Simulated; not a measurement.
# TiGa: a line through a two-coordinate scan

One line of a two-coordinate grid on TiGa (P4/mmm, No. 123; 2 atoms in the cell): lattice constant a (and b) is varied, at lattice constant c = 4.338 Å.

Method: DFT LDA, scalar-relativistic, plane waves, PAW.

15 further runs of the same task are left out: 15 set aside as unsound or not needed.

### 1 The starting structure

It takes space group P4/mmm (No. 123, tetragonal). The conventional cell has a = 2.745 Å, b = 2.745 Å, c = 3.873 Å, α = 90.00°, β = 90.00°, γ = 90.00°. Ti (site symmetry 4/mmm) has 8 Ga at 2.74 Å and 4 Ti at 2.75 Å as nearest neighbours. Ga (site symmetry 4/mmm) is surrounded by 8 Ti at 2.74 Å and 4 Ga at 2.75 Å.

Coordinates:

```cif
data_structure
_symmetry_space_group_name_H-M 'P 1'
_symmetry_Int_Tables_number 1
_cell_length_a 2.7453
_cell_length_b 2.7453
_cell_length_c 3.8735
_cell_angle_alpha 90.000
_cell_angle_beta 90.000
_cell_angle_gamma 90.000
_cell_volume 29.19
loop_
_atom_site_label
_atom_site_type_symbol
_atom_site_fract_x
_atom_site_fract_y
_atom_site_fract_z
_atom_site_occupancy
Ti1 Ti 0.50000 0.50000 0.50000 1
Ga1 Ga 0.00000 0.00000 0.00000 1
```

It goes back to an entry of the Materials Project, which need not be the stable form.

This cell was relaxed beforehand with the same method: volume 14.60 Å³/atom, gap on the mesh none (metal).

### 2 What is varied

The energy is mapped over the lattice constants a and c of the conventional cell.

The axes are (1) lattice constant a (and b): 7 values from 2.553 to 2.938 Å; (2) lattice constant c: 7 values from 3.409 to 4.338 Å.

Nothing else is relaxed (symmetry fixes all fractional coordinates). Energies count from the relaxed crystal. Points are written as (first, second).

### 3 Point (2.553 Å, 4.338 Å)

Input file input.yaml:

```yaml
crystal:
  lattice:
    - [2.5531, 0.0, 0.0]
    - [0.0, 2.5531, 0.0]
    - [0.0, 0.0, 4.3383]
  atoms:
    - { symbol: Ti, position: [0.5, 0.5, 0.5] }
    - { symbol: Ga, position: [0.0, 0.0, 0.0] }
basis:
  ecutwfc: 520.0
kpoints:
  mp_grid: { grid: [16, 16, 12] }
hamiltonian:
  xc: lda
scf:
  occupations: { method: gaussian, width: 0.15 }
output:
  forces: true
  stress: true
  eigenvalues: true
```

Run with:

```console
$ dft run input.yaml --threads 1 --pin off --max-ram 2048MiB --backend cpu --events-out ev --progress --plain --runs-dir out
```

What it wrote:

```text
Warning: RAYON_NUM_THREADS=1 ignored (pool sized by the plan → 1); use --threads N
Engine: dft, aarch64-unknown-linux-gnu
Pseudopotentials: kind: paw
Pseudopotential: Ti, paw, valence charge 12, recommended cutoff 420 eV (normal), Ti.paw
Pseudopotential: Ga, paw, valence charge 13, recommended cutoff 420 eV (normal), Ga.paw
Functional definition: SPW92
  exchange = slater_x
  correlation = pw_c
Crystal: 2 atoms, lattice volume = 28.278 Å³
Basis set: ecut = 520 eV, 773 PW (Γ)
Bands: 17, of which v1, the nominal top of the filled ones, is band 13 counted from 1 (12 counted from 0)
Symmetry: 16 space group operations
Space group: P4/mmm (ITA 123), of the structure as read, at distance tolerance 3.0e-5 Å
k-points: 315 of 3072
Non-local potential: Ti, projectors of the file, l = 0: 3, l = 1: 2, l = 2: 3, l = 3: 1
Non-local potential: Ga, projectors of the file, l = 0: 2, l = 1: 2, l = 2: 3, l = 3: 1
PAW form: soft (Blöchl's): semilocal exchange-correlation on the pseudo side does not see the compensation charge
PAW frozen core: Ti, regenerated for the run's functional, and the local potential with it (the file was generated under x = pbe(κ = 0.804, μ = 0.2195149727645171), c = pbe(β = 0.06672455060314922))
PAW frozen core: Ga, regenerated for the run's functional, and the local potential with it (the file was generated under x = pbe(κ = 0.804, μ = 0.2195149727645171), c = pbe(β = 0.06672455060314922))
PAW one-centre angular grid: Ti, 590 points (default); XC on 64 Gauss nodes
PAW one-centre angular grid: Ga, 590 points (default); XC on 64 Gauss nodes
Initial density: superposition of atomic densities (neutral atoms: chi_scale 0, normalization atom), corrected by the library's trained network
Initial wavefunctions: pseudopotential atomic-orbital guess
Functional: x = slater, c = lda
SCF iter   1: F=—  HF=-6158.159112 eV  |F-HF|=—  |Δ(HF+E_count)|=         —  Δρ=9.15e-3  dr2=9.92e-3  ethr=1.77e-3  ⟨swp⟩=5.0  Hψ=22600  notcnv=0
preconditioner: auto → none  [metal: Δε(μ)=0.009 eV  Ē_g=18.811 eV  σ=0.150 eV  W_gap=0.03  n_scr=6 (ndim 8)  ℏωp=33.5 eV  f_vac=0.000  D(μ)=1.38/eV (n_scr^D=16)  sad-step TF]
SCF iter   2: F=—  HF=-6158.156651 eV  |F-HF|=—  |Δ(HF+E_count)|=   2.46e-3  Δρ=4.78e-3  dr2=3.66e-3  ethr=3.97e-5  ⟨swp⟩=2.1  Hψ=9444  notcnv=0
SCF iter   3: F=—  HF=-6158.156099 eV  |F-HF|=—  |Δ(HF+E_count)|=   5.52e-4  Δρ=1.87e-3  dr2=5.55e-4  ethr=1.46e-5  ⟨swp⟩=2.0  Hψ=7701  notcnv=0
SCF iter   4: F=—  HF=-6158.155733 eV  |F-HF|=—  |Δ(HF+E_count)|=   3.66e-4  Δρ=2.19e-4  dr2=7.72e-6  ethr=2.22e-6  ⟨swp⟩=2.0  Hψ=7410  notcnv=0
SCF iter   5: F=—  HF=-6158.155734 eV  |F-HF|=—  |Δ(HF+E_count)|=   7.72e-7  Δρ=1.90e-5  dr2=8.49e-8  ethr=3.09e-8  ⟨swp⟩=2.0  Hψ=7952  notcnv=0
SCF iter   6: F=-6158.155734 eV  HF=-6158.155734 eV  |F-HF|=2.25e-8  |Δ(HF+E_count)|=   4.18e-8  Δρ=1.02e-5  dr2=2.64e-8  ethr=3.40e-10  ⟨swp⟩=3.3  Hψ=19960  notcnv=0
SCF 1 converged in 6 iterations: F = -6158.155734 eV  dr2 = 2.64e-8
SCF converged after 6 iterations
Free energy (F): -6158.155734 eV
Harris-Foulkes:  -6158.155734 eV  (|F-HF|=2.25e-8)
Internal energy: -6158.140043 eV  (E = F + TS)
E sigma→0 (E₀):  -6158.147889 eV
Entropy (-TS):   -0.015691 eV (-7.845 meV/atom)
Fermi energy:    14.993188 eV
--- Per-component energies (eV) ---
  E_band       = -103.349041
  E_kinetic    = 395.725305
  E_local      = -2288.241053  (includes V_loc(G=0)·N_el)
  E_nonlocal   = 438.284153
  E_hartree    = 1059.711730
  E_xc         = -168.976524
  E_vxc        = -184.774906  (∫ρ·V_xc dr)
  E_paw        = -2910.893373  (= ΣΔE_a)
  E_vpaw       = -583.763006  (= ΣTr[D̂ρ^β])
  E_aug_tail   = 0.000044  (compensation charges beyond the density's cutoff)
  E_ewald      = -2685.804756
  E_core_change = 2.054430  (= ΣΔE_core)
  E_smearing   = -0.015691  (= −TS)
  E_closure    = -0.000000  (closes the sum)
  Σ components = -6158.155734   (vs F -6158.155734, Δ=0.00e0)
--- Forces (eV/Å), atoms counted from 1 ---
  atom   1  Ti     0.00000000    -0.00000000     0.00000000
  atom   2  Ga    -0.00000000     0.00000000     0.00000000
  max |Σ_I F_I| component: 4.09e-29 eV/Å
--- Stress (GPa, compression-positive) ---
       12.591247       0.000000       0.000000
        0.000000      12.591247       0.000000
        0.000000       0.000000      -9.682370
  P = ⅓ Tr σ = 5.1667 GPa (51.667 kbar)
--- Band table (eV; the first three rows and the last of 315) ---
  k-point 0: bands = ["-40.9285", "-17.6176", "-16.8530", "-16.8530", "-0.3913", "-0.0842", "0.3128", "0.3128", "0.3883", "3.8620", "12.5926", "12.7605", "13.7173", "17.9350", "17.9350", "19.3086", "20.1077"]
  k-point 1: bands = ["-40.9285", "-17.6187", "-16.8530", "-16.8530", "-0.3912", "-0.0834", "0.3132", "0.3132", "0.3883", "3.9124", "11.9337", "13.2911", "13.7175", "17.9150", "17.9150", "19.3085", "20.3197"]
  k-point 2: bands = ["-40.9284", "-17.6215", "-16.8530", "-16.8530", "-0.3908", "-0.0811", "0.3142", "0.3142", "0.3883", "4.0576", "11.1375", "13.7182", "13.7365", "17.8615", "17.8615", "19.3083", "20.9222"]
  k-point 314: bands = ["-40.5697", "-17.8267", "-17.8267", "-17.3234", "-0.2427", "0.0449", "0.0449", "0.3726", "0.6037", "11.7106", "12.6063", "12.6063", "16.1253", "17.2515", "19.1693", "19.1693", "20.0834"]
```

Wall time 18 s (1 thread of Arm Neoverse N1, shared host); peak memory 0.45 GiB.

On the map this point reads 119 meV/atom.

### 4 Point (2.617 Å, 4.338 Å)

input.yaml, as its differences from that of step 3:

```diff
@@ -2,4 +2,4 @@
   lattice:
-    - [2.5531, 0.0, 0.0]
-    - [0.0, 2.5531, 0.0]
+    - [2.6172, 0.0, 0.0]
+    - [0.0, 2.6172, 0.0]
     - [0.0, 0.0, 4.3383]
```

Run with:

```console
$ dft run input.yaml --threads 1 --pin off --max-ram 2048MiB --backend cpu --events-out ev --progress --plain --runs-dir out
```

What it wrote:

```text
[... 31 lines left out ...]
SCF 1 converged in 6 iterations: F = -6158.225773 eV  dr2 = 1.45e-8
SCF converged after 6 iterations
Free energy (F): -6158.225773 eV
Harris-Foulkes:  -6158.225773 eV  (|F-HF|=7.72e-9)
Internal energy: -6158.209034 eV  (E = F + TS)
E sigma→0 (E₀):  -6158.217403 eV
Entropy (-TS):   -0.016739 eV (-8.369 meV/atom)
Fermi energy:    14.124909 eV
--- Per-component energies (eV) ---
  E_band       = -124.113918
  E_kinetic    = 393.276608
  E_local      = -2351.770522  (includes V_loc(G=0)·N_el)
  E_nonlocal   = 438.222400
  E_hartree    = 1081.782995
  E_xc         = -167.935090
  E_vxc        = -183.432282  (∫ρ·V_xc dr)
  E_paw        = -2910.962151  (= ΣΔE_a)
  E_vpaw       = -583.972656  (= ΣTr[D̂ρ^β])
  E_aug_tail   = 0.000042  (compensation charges beyond the density's cutoff)
  E_ewald      = -2642.877747
  E_core_change = 2.054430  (= ΣΔE_core)
  E_smearing   = -0.016739  (= −TS)
  E_closure    = 0.000000  (closes the sum)
  Σ components = -6158.225773   (vs F -6158.225773, Δ=0.00e0)
--- Forces (eV/Å), atoms counted from 1 ---
  atom   1  Ti     0.00000000     0.00000000     0.00000000
  atom   2  Ga    -0.00000000     0.00000000     0.00000000
  max |Σ_I F_I| component: 9.07e-30 eV/Å
--- Stress (GPa, compression-positive) ---
        3.436248       0.000000       0.000000
        0.000000       3.436248       0.000000
        0.000000       0.000000     -13.162723
  P = ⅓ Tr σ = -2.0967 GPa (-20.967 kbar)
--- Band table (eV; the first three rows and the last of 315) ---
  k-point 0: bands = ["-41.8689", "-18.5604", "-17.9034", "-17.9034", "-1.0893", "-0.8130", "-0.4918", "-0.4918", "-0.4311", "3.3619", "11.8577", "12.1595", "12.9839", "16.8385", "16.8385", "18.0996", "19.1897"]
  k-point 1: bands = ["-41.8688", "-18.5613", "-17.9034", "-17.9034", "-1.0892", "-0.8122", "-0.4915", "-0.4915", "-0.4311", "3.4118", "11.2469", "12.6409", "12.9845", "16.8173", "16.8173", "18.0996", "19.4084"]
  k-point 2: bands = ["-41.8688", "-18.5638", "-17.9035", "-17.9035", "-1.0889", "-0.8098", "-0.4906", "-0.4906", "-0.4311", "3.5561", "10.4494", "12.9860", "13.0846", "16.7608", "16.7608", "18.0993", "20.0302"]
  k-point 314: bands = ["-41.5931", "-18.6987", "-18.6987", "-18.3292", "-0.9569", "-0.7166", "-0.7166", "-0.4322", "-0.2430", "11.0786", "11.8029", "11.8029", "14.7865", "16.2599", "18.2792", "18.2792", "19.0588"]
```

It took 19 s on 1 thread of Arm Neoverse N1, shared host; peak memory 0.45 GiB.

Energy on the map's scale: 84 meV/atom.

### 5 Grid point (2.745 Å, 4.338 Å)

input.yaml, as its differences from that of step 4:

```diff
@@ -2,4 +2,4 @@
   lattice:
-    - [2.6172, 0.0, 0.0]
-    - [0.0, 2.6172, 0.0]
+    - [2.7453128711, 0.0, 0.0]
+    - [0.0, 2.7453128711, 0.0]
     - [0.0, 0.0, 4.3383]
@@ -20 +20,5 @@
   eigenvalues: true
+  write_density: true
+  write_potential: true
+  elf: true
+  volumetric_format: npy
```

Run with:

```console
$ dft run input.yaml --threads 1 --pin off --max-ram 2048MiB --backend cpu --events-out ev --progress --plain --runs-dir out
```

What it wrote:

```text
Warning: RAYON_NUM_THREADS=1 ignored (pool sized by the plan → 1); use --threads N
[... 7 set-up lines as earlier in the session ...]
Crystal: 2 atoms, lattice volume = 32.697 Å³
Basis set: ecut = 520 eV, 865 PW (Γ)
Bands: 17, of which v1, the nominal top of the filled ones, is band 13 counted from 1 (12 counted from 0)
[... 1 set-up line as earlier in the session ...]
Space group: P4/mmm (ITA 123), of the structure as read, at distance tolerance 3.2e-5 Å
k-points: 315 of 3072
[... 10 set-up lines as earlier in the session ...]
SCF iter   1: F=—  HF=-6158.165471 eV  |F-HF|=—  |Δ(HF+E_count)|=         —  Δρ=7.92e-3  dr2=1.43e-2  ethr=1.77e-3  ⟨swp⟩=4.9  Hψ=22871  notcnv=0
preconditioner: auto → none  [metal: Δε(μ)=0.004 eV  Ē_g=12.306 eV  σ=0.150 eV  W_gap=0.01  n_scr=6 (ndim 8)  ℏωp=26.8 eV  f_vac=0.000  D(μ)=1.76/eV (n_scr^D=16)  sad-step TF]
SCF iter   2: F=—  HF=-6158.163754 eV  |F-HF|=—  |Δ(HF+E_count)|=   1.72e-3  Δρ=4.51e-3  dr2=7.28e-3  ethr=5.70e-5  ⟨swp⟩=1.1  Hψ=8114  notcnv=0
SCF iter   3: F=—  HF=-6158.163181 eV  |F-HF|=—  |Δ(HF+E_count)|=   5.74e-4  Δρ=1.90e-3  dr2=1.01e-3  ethr=2.91e-5  ⟨swp⟩=2.0  Hψ=7938  notcnv=0
SCF iter   4: F=—  HF=-6158.162489 eV  |F-HF|=—  |Δ(HF+E_count)|=   6.91e-4  Δρ=2.14e-4  dr2=5.85e-6  ethr=4.04e-6  ⟨swp⟩=2.0  Hψ=7809  notcnv=0
SCF iter   5: F=—  HF=-6158.162494 eV  |F-HF|=—  |Δ(HF+E_count)|=   4.90e-6  Δρ=4.14e-5  dr2=3.27e-7  ethr=2.34e-8  ⟨swp⟩=3.0  Hψ=9447  notcnv=0
SCF iter   6: F=-6158.162494 eV  HF=-6158.162494 eV  |F-HF|=5.03e-9  |Δ(HF+E_count)|=   7.51e-9  Δρ=6.31e-6  dr2=7.51e-9  ethr=4.00e-10  ⟨swp⟩=8.4  Hψ=35026  notcnv=0
SCF 1 converged in 6 iterations: F = -6158.162494 eV  dr2 = 7.51e-9
SCF converged after 6 iterations
Free energy (F): -6158.162494 eV
Harris-Foulkes:  -6158.162494 eV  (|F-HF|=5.03e-9)
Internal energy: -6158.142896 eV  (E = F + TS)
E sigma→0 (E₀):  -6158.152695 eV
Entropy (-TS):   -0.019598 eV (-9.799 meV/atom)
Fermi energy:    12.571110 eV
--- Per-component energies (eV) ---
  E_band       = -162.018827
  E_kinetic    = 389.028467
  E_local      = -2473.814509  (includes V_loc(G=0)·N_el)
  E_nonlocal   = 438.181525
  E_hartree    = 1124.910022
  E_xc         = -166.073038
  E_vxc        = -181.021154  (∫ρ·V_xc dr)
  E_paw        = -2911.023312  (= ΣΔE_a)
  E_vpaw       = -584.212509  (= ΣTr[D̂ρ^β])
  E_aug_tail   = 0.000045  (compensation charges beyond the density's cutoff)
  E_ewald      = -2561.406528
  E_core_change = 2.054430  (= ΣΔE_core)
  E_smearing   = -0.019598  (= −TS)
  E_closure    = -0.000000  (closes the sum)
  Σ components = -6158.162494   (vs F -6158.162494, Δ=0.00e0)
--- Forces (eV/Å), atoms counted from 1 ---
  atom   1  Ti     0.00000000    -0.00000000     0.00000000
  atom   2  Ga    -0.00000000     0.00000000     0.00000000
  max |Σ_I F_I| component: 3.16e-30 eV/Å
--- Stress (GPa, compression-positive) ---
       -9.005818       0.000000       0.000000
        0.000000      -9.005818       0.000000
        0.000000       0.000000     -18.658397
  P = ⅓ Tr σ = -12.2233 GPa (-122.233 kbar)
--- Band table (eV; the first three rows and the last of 315) ---
  k-point 0: bands = ["-43.6079", "-20.3022", "-19.7932", "-19.7932", "-2.3920", "-2.1710", "-1.9602", "-1.9602", "-1.9234", "2.4673", "10.5750", "11.0955", "11.6399", "14.8652", "14.8652", "15.9358", "17.4622"]
  k-point 1: bands = ["-43.6079", "-20.3028", "-19.7932", "-19.7932", "-2.3918", "-2.1701", "-1.9600", "-1.9600", "-1.9234", "2.5167", "10.0363", "11.4957", "11.6411", "14.8418", "14.8418", "15.9358", "17.7001"]
  k-point 2: bands = ["-43.6078", "-20.3047", "-19.7932", "-19.7932", "-2.3915", "-2.1677", "-1.9592", "-1.9592", "-1.9234", "2.6598", "9.2437", "11.6446", "11.9136", "14.7796", "14.7796", "15.9356", "18.3739"]
  k-point 314: bands = ["-43.4453", "-20.3219", "-20.3219", "-20.1599", "-2.2897", "-2.1191", "-2.1191", "-1.9023", "-1.7787", "9.9120", "10.3680", "10.3680", "12.3997", "14.4659", "16.6407", "16.6407", "16.9972"]
```

It took 30 s on 1 thread of Arm Neoverse N1, shared host; peak memory 0.46 GiB.

Density in a lattice plane of the grid's cell (edges 2.75 and 4.34 Å, at 0.000 of the third edge), which holds Ga.

Ten even steps from ' ' (0.14 e/Å³) to '@' (52.16 e/Å³):
```
**==..                      ..==
....                          ..
                                
                                
                                
                                
                                
                                
                                
                                
                                
                                
                                
                                
                                
                                
                                
....                          ..
**==..                      ..==
@@**--                      --**
```
Columns run along the first of these edges and rows up along the second, over one cell in 16 and 20 even steps from the bottom left corner. Atoms in the plane (fractional): Ga at (0.00, 0.00).

ELF in the same plane.

Ten even steps from '0' (0.04) to '9' (0.58):
```
0001345676543100
0013445777544310
2334556787655433
4555677888776555
6777888777888777
9999877666778999
9998765555567899
9886655555556688
8876544555445678
8765444555444567
8876544555445678
9886655555556688
9998765555567899
9999877666778999
6777888777888777
4555677888776555
2334556787655433
0013445777544310
0001345676543100
6101244676442101
```
Columns run along the first of these edges and rows up along the second, over one cell in 16 and 20 even steps from the bottom left corner. Atoms in the plane (fractional): Ga at (0.00, 0.00).

Both are smooth fields of the valence electrons: close to the nuclei they are not physical.

The highest ELF values outside the cores: 0.59 beside Ga, off the lines to its neighbours, 1.4 Å from Ga.

On the map this point reads 116 meV/atom.

### 6 The run at (2.809 Å, 4.338 Å)

input.yaml, as its differences from that of step 5:

```diff
@@ -2,4 +2,4 @@
   lattice:
-    - [2.7453128711, 0.0, 0.0]
-    - [0.0, 2.7453128711, 0.0]
+    - [2.8094, 0.0, 0.0]
+    - [0.0, 2.8094, 0.0]
     - [0.0, 0.0, 4.3383]
@@ -20,5 +20 @@
   eigenvalues: true
-  write_density: true
-  write_potential: true
-  elf: true
-  volumetric_format: npy
```

Run with:

```console
$ dft run input.yaml --threads 1 --pin off --max-ram 2048MiB --backend cpu --events-out ev --progress --plain --runs-dir out
```

What it wrote:

```text
Warning: RAYON_NUM_THREADS=1 ignored (pool sized by the plan → 1); use --threads N
[... 7 set-up lines as earlier in the session ...]
Crystal: 2 atoms, lattice volume = 34.241 Å³
Basis set: ecut = 520 eV, 921 PW (Γ)
Bands: 17, of which v1, the nominal top of the filled ones, is band 13 counted from 1 (12 counted from 0)
[... 2 set-up lines as earlier in the session ...]
k-points: 315 of 3072
[... 10 set-up lines as earlier in the session ...]
SCF iter   1: F=—  HF=-6158.058130 eV  |F-HF|=—  |Δ(HF+E_count)|=         —  Δρ=8.04e-3  dr2=1.78e-2  ethr=1.77e-3  ⟨swp⟩=4.9  Hψ=22366  notcnv=0
preconditioner: auto → none  [metal: Δε(μ)=0.010 eV  Ē_g=12.113 eV  σ=0.150 eV  W_gap=0.04  n_scr=6 (ndim 8)  ℏωp=26.2 eV  f_vac=0.000  D(μ)=1.81/eV (n_scr^D=16)  sad-step TF]
SCF iter   2: F=—  HF=-6158.056315 eV  |F-HF|=—  |Δ(HF+E_count)|=   1.82e-3  Δρ=4.74e-3  dr2=8.92e-3  ethr=7.10e-5  ⟨swp⟩=1.0  Hψ=7875  notcnv=0
SCF iter   3: F=—  HF=-6158.055876 eV  |F-HF|=—  |Δ(HF+E_count)|=   4.39e-4  Δρ=2.42e-3  dr2=1.95e-3  ethr=3.57e-5  ⟨swp⟩=2.0  Hψ=7995  notcnv=0  defer=1
SCF iter   4: F=—  HF=-6158.054815 eV  |F-HF|=—  |Δ(HF+E_count)|=   1.06e-3  Δρ=2.20e-4  dr2=6.45e-6  ethr=7.81e-6  ⟨swp⟩=2.0  Hψ=7790  notcnv=0  defer=1
SCF iter   5: F=—  HF=-6158.054815 eV  |F-HF|=—  |Δ(HF+E_count)|=   2.71e-7  Δρ=3.87e-5  dr2=4.16e-7  ethr=2.58e-8  ⟨swp⟩=2.4  Hψ=7618  notcnv=0  defer=1
SCF iter   6: F=-6158.054815 eV  HF=-6158.054815 eV  |F-HF|=7.15e-9  |Δ(HF+E_count)|=   1.56e-7  Δρ=7.38e-6  dr2=1.33e-8  ethr=4.00e-10  ⟨swp⟩=5.2  Hψ=23769  notcnv=0
SCF 1 converged in 6 iterations: F = -6158.054815 eV  dr2 = 1.33e-8
SCF converged after 6 iterations
Free energy (F): -6158.054815 eV
Harris-Foulkes:  -6158.054815 eV  (|F-HF|=7.15e-9)
Internal energy: -6158.034692 eV  (E = F + TS)
E sigma→0 (E₀):  -6158.044753 eV
Entropy (-TS):   -0.020123 eV (-10.061 meV/atom)
Fermi energy:    11.870843 eV
--- Per-component energies (eV) ---
  E_band       = -179.347962
  E_kinetic    = 387.189148
  E_local      = -2532.422083  (includes V_loc(G=0)·N_el)
  E_nonlocal   = 438.176333
  E_hartree    = 1145.936075
  E_xc         = -165.246241
  E_vxc        = -179.944796  (∫ρ·V_xc dr)
  E_paw        = -2910.999252  (= ΣΔE_a)
  E_vpaw       = -584.220186  (= ΣTr[D̂ρ^β])
  E_aug_tail   = 0.000043  (compensation charges beyond the density's cutoff)
  E_ewald      = -2522.723145
  E_core_change = 2.054430  (= ΣΔE_core)
  E_smearing   = -0.020123  (= −TS)
  E_closure    = 0.000000  (closes the sum)
  Σ components = -6158.054815   (vs F -6158.054815, Δ=0.00e0)
--- Forces (eV/Å), atoms counted from 1 ---
  atom   1  Ti     0.00000000    -0.00000000     0.00000000
  atom   2  Ga    -0.00000000     0.00000000     0.00000000
  max |Σ_I F_I| component: 3.16e-30 eV/Å
--- Stress (GPa, compression-positive) ---
      -13.133895       0.000000       0.000000
        0.000000     -13.133895       0.000000
        0.000000       0.000000     -20.613283
  P = ⅓ Tr σ = -15.6270 GPa (-156.270 kbar)
--- Band table (eV; the first three rows and the last of 315) ---
  k-point 0: bands = ["-44.4109", "-21.1044", "-20.6474", "-20.6474", "-2.9989", "-2.8017", "-2.6310", "-2.6310", "-2.6040", "2.0653", "10.0099", "10.6238", "11.0213", "13.9753", "13.9753", "14.9634", "16.6508"]
  k-point 1: bands = ["-44.4109", "-21.1050", "-20.6474", "-20.6474", "-2.9988", "-2.8008", "-2.6308", "-2.6308", "-2.6040", "2.1146", "9.5014", "10.9863", "11.0230", "13.9509", "13.9509", "14.9633", "16.9010"]
  k-point 2: bands = ["-44.4108", "-21.1066", "-20.6474", "-20.6474", "-2.9985", "-2.7983", "-2.6302", "-2.6302", "-2.6040", "2.2573", "8.7142", "11.0275", "11.3815", "13.8862", "13.8862", "14.9632", "17.6061"]
  k-point 314: bands = ["-44.2861", "-21.0778", "-21.0778", "-20.9930", "-2.9101", "-2.7649", "-2.7649", "-2.5745", "-2.4767", "9.3727", "9.7256", "9.7256", "11.3353", "13.6526", "15.8830", "15.8830", "15.9413"]
```

Wall time 22 s (1 thread of Arm Neoverse N1, shared host); peak memory 0.48 GiB.

That is 169 meV/atom from the zero.

(Continued in part 2 of 2.)
